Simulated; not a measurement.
Crystal: ZrTiN2.

```
CELL_PARAMETERS angstrom
3.15874 0.00000 0.00000
0.00000 3.15874 0.00000
0.00000 0.00000 4.45966
ATOMIC_POSITIONS crystal
Zr 0.00000 0.00000 0.00000
Ti 0.50000 0.50000 0.50000
N 0.50000 0.50000 0.00000
N 0.00000 0.00000 0.50000
```

The cell comes from a database or a generator and needn't be the stable form of this composition.

Base run:

- Program: an electronic-structure code
- Functional: PBEsol
- Potentials or basis: all-electron LAPW, scalar-relativistic
- Cutoff: 310 eV
- Density cutoff: 1240 eV
- Basis error allowed: 0.001 eV/atom
- k mesh: 8 × 8 × 6
- Occupations: fermi-dirac, width 0.05 eV
- Spin: no spin polarisation

Its results: pressure -10.0 GPa.

Problem. The run is repeated on the same cell with these changes: functional from PBEsol to LDA; basis error allowed from 0.001 eV/atom to 0.002 eV/atom. What comes out?

Solution. Pressure -15.3 GPa.

Not every run made on this cell is shown here.

Wall-clock times with 4 atoms in the input: LDA band structure, 20 s; PBEsol single point, 21 s. They ran on 2 threads of Arm Neoverse V2. The times give a sense of scale, and aren't a controlled comparison. The hosts were shared with other jobs. The program was a development build.
